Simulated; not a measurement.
## SnI4: field gradients at two levels of theory

Cell: a computed structure from the Materials Project (it need not be an observed phase), its atoms then relaxed with PBE in this cell.

```cif
data_SnI4
_symmetry_space_group_name_H-M 'Pa-3'
_symmetry_Int_Tables_number 205
_cell_length_a 12.6159
_cell_length_b 12.6159
_cell_length_c 12.6159
_cell_angle_alpha 90.000
_cell_angle_beta 90.000
_cell_angle_gamma 90.000
loop_
_atom_site_label
_atom_site_type_symbol
_atom_site_symmetry_multiplicity
_atom_site_Wyckoff_symbol
_atom_site_fract_x
_atom_site_fract_y
_atom_site_fract_z
Sn Sn 8 c 0.1317 0.1317 0.1317
I9 I 8 c 0.2553 0.2553 0.2553
I17 I 24 d 0.0145 0.0020 0.2566
```

One atom of each set is listed.

First run. Computed with an electronic-structure code: DFT, PBE, plane waves and PAW, scalar-relativistic, 420 eV cutoff, Γ-centred 3×3×3 k-points, Fermi–Dirac smearing 0.02 eV.

| site | V_zz (10²¹ V/m²) | η |
| --- | --- | --- |
| Sn | -0.61 | 0.00 |
| I9 | 87.5 | 0.00 |
| I17 | 85.4 | 0.02 |

Second run. The same atoms and settings, except that the functional is LDA.

Problem. What does the second run give?

Solution. 

```json
{"site": "Sn", "V_zz": "-0.60", "η": "0.00", "change of V_zz": "+0.01"}
{"site": "I9", "V_zz": "88.2", "η": "0.00", "change of V_zz": "+0.67"}
{"site": "I17", "V_zz": "85.8", "η": "0.02", "change of V_zz": "+0.42"}
```

The largest change of V_zz is on I9, from 87.5 to 88.2. In per cent, |V_zz| changes by -2 on Sn, 0 to +1 on I (all sites that start above 0.5).

Without spin–orbit coupling the gradients at and beside I can be off by some per cent, at some sites by more.
For the second run: The largest force is 0.3 eV/Å, so the atoms aren't at the calculated equilibrium and relaxing them would move these values.

Timing: of two timed runs behind this (inputs of 40 atoms), the shorter needed 2.5 min of wall time and the longer 5.6 min, on 4 threads of Arm Neoverse V1. Launch command: `dft run input.yaml --threads 4 --pin off --max-ram 8192MiB --backend cpu --events-out ev --progress --plain --runs-dir out`. The hosts were shared, and the program was a development build.
